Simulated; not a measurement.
A run on C that went wrong

The input below was meant for crystalline C, with LDA, plane waves and PAW.

```yaml
crystal:
  lattice:
    - [1.22804797, -2.12706182, 0.0]
    - [1.22804797, 2.12706182, 0.0]
    - [0.0, 0.0, 7.17326776]
  atoms:
    - { symbol: C, position: [0.08337946, 0.91662054, 0.7531376] }
    - { symbol: C, position: [0.58337946, 0.41662054, 0.2468624] }
    - { symbol: C, position: [0.91662054, 0.08337946, 0.2468624] }
    - { symbol: C, position: [0.41662054, 0.58337946, 0.7531376] }
basis:
  ecutwfc: 420
kpoints:
  mp_grid: { grid: [18, 18, 6] }
hamiltonian:
  xc: lda
  hubbard: { sites: [{ species: Fe, l: d, u_eff: 4.0 }] }
scf:
  occupations: { method: gaussian, width: 0.1 }
output:
  forces: true
  stress: true
  eigenvalues: true
```

Command:

```bash
dft run input.yaml --threads 1 --pin off --max-ram 2560MiB --backend cpu --events-out ev --progress --plain --runs-dir out
```

From the log:

```text
Error: inconsistent input (hamiltonian.hubbard.sites[].species, crystal.atoms): hamiltonian.hubbard: Fe is not a species of this cell
```

Question: Which fault does the input hold?
A. Plain mixing at a large step in a long cell
B. A charge on a gapped cell under fixed occupations
C. No spin polarisation on a magnet
D. Lattice vectors converted from bohr twice
E. A Hubbard U on a species that isn't in the cell

Answer: E. The entry names no atom of the cell. The cure is the entry removed.

The change to the input:

```diff
 hamiltonian:
-  hubbard: { sites: [{ species: Fe, l: d, u_eff: 4.0 }] }
```

Result of the mended run: a pressure of -3.92 GPa, a largest force of 0.026 eV/Å, a gap on the mesh of 0.02 eV.

The mended run took 24 s on 1 thread of AMD EPYC (Zen 3), with other jobs on the host, peak memory 0.43 GiB.

This form isn't the element's structure at ambient conditions.